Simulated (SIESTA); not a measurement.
The system is AlIr.

```xyz
2
Lattice="2.9946 0.0000 0.0000 0.0000 2.9946 0.0000 0.0000 0.0000 2.9946" Properties=species:S:1:pos:R:3 pbc="T T T"
Ir    1.4973    1.4973    1.4973
Al    0.0000    0.0000    0.0000
```

The cell comes from a database or a generator and needn't be the stable form of this composition.

```yaml
Program: SIESTA 5.4.2
Task: single point
Functional: PBE
Potentials_or_basis: PseudoDojo 0.4 standard (PBE files)
Basis: DZP (energy shift 0.003 Ry; two zetas on semicore shells)
Grid_cutoff: 800 Ry
Energy_shift: 0.003 Ry
k_mesh: 9 × 9 × 9
Occupations: fermi-dirac, width 0.05 eV
Spin: no spin polarisation
```

On this cell: pressure 5.3 GPa; largest force zero by symmetry; band gap on the k mesh none (metal or under the smearing width).

The same run follows on a disturbed copy (atoms moved at random, drawn with an rms of 0.05 Å):

```
CELL_PARAMETERS angstrom
2.99455 0.00000 0.00000
0.00000 2.99455 0.00000
0.00000 0.00000 2.99455
ATOMIC_POSITIONS crystal
Ir 0.51315 0.50354 0.48606
Al 0.01366 0.99960 0.00045
```

Question: What changes?

Answer: The energy (extrapolated to zero smearing) moves by +4.1 meV/atom; pressure 5.4 GPa; largest force 0.366 eV/Å; band gap on the k mesh none (metal or under the smearing width).

Forces in eV/Å, atoms in the order of the input:
```
Ir   0.013 -0.098  0.352
Al  -0.013  0.097 -0.353
```

Stress tensor (GPa, compression positive):
```
 5.38 -0.01  0.01
-0.01  5.39 -0.08
 0.01 -0.08  5.28
```

Caveats: short orbitals over semicore shells can move pressures by several GPa; the valence orbitals were made in a potential fitted to the semicore shell under them, which widens gaps by tenths of an eV or more; the basis of atomic orbitals isn't converged, which shifts pressures, moduli and gaps.

Of two timed runs behind this (PBE single point; inputs of 2 atoms), the shorter took 85 s of wall time and the longer 90 s, on one thread of Intel Xeon 6975P-C (Granite Rapids). Launch command: `siesta AlIr.fdf > AlIr.out 2>&1`. The hosts were shared with other jobs, which can slow a run.
